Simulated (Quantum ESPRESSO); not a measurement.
NaTiO2:

```
Ti Na O
1.0
     1.50659    0.86983    5.39905
    -1.50659    0.86983    5.39905
     0.00000   -1.73966    5.39905
Ti Na O
1 1 2
Direct
  0.50000 0.50000 0.50000
  0.00000 0.00000 0.00000
  0.23620 0.23620 0.23620
  0.76380 0.76380 0.76380
```

The cell comes from a database or a generator and needn't be the stable form of this composition.

Base run:

| Item | Value |
| --- | --- |
| Program | Quantum ESPRESSO 7.5 |
| Functional | PBEsol |
| Potentials or basis | GBRV 1.5 PBEsol |
| Cutoff | 612 eV |
| Density cutoff | 4898 eV |
| k mesh | 8 × 8 × 8 |
| Occupations | fermi-dirac, width 0.05 eV |
| Spin | no spin polarisation |
| Hubbard terms | Ti d U = 2 eV |

Its results: band gap on the k mesh none (metal or under the smearing width); pressure -2.0 GPa; largest force 0.006 eV/Å.

Question: The run is repeated on the same cell with these changes: hubbard terms from Ti d U = 2 eV to Ti d U = 1 eV. What comes out?

Answer: Band gap on the k mesh none (metal or under the smearing width); pressure -2.7 GPa; largest force 0.020 eV/Å.

Caveats: an odd number of electrons without spin polarisation forces a metal; a magnetic or distorted state may lie lower; U without spin polarisation on a metal has little footing.

Not every run made on this cell is shown here.

Time and hardware: of two timed runs behind this (inputs of 4 atoms), the shorter took 2.7 min of wall time and the longer 2.8 min, on 2 MPI ranks of Arm Neoverse V2. The hosts were shared with other jobs, which can slow a run.
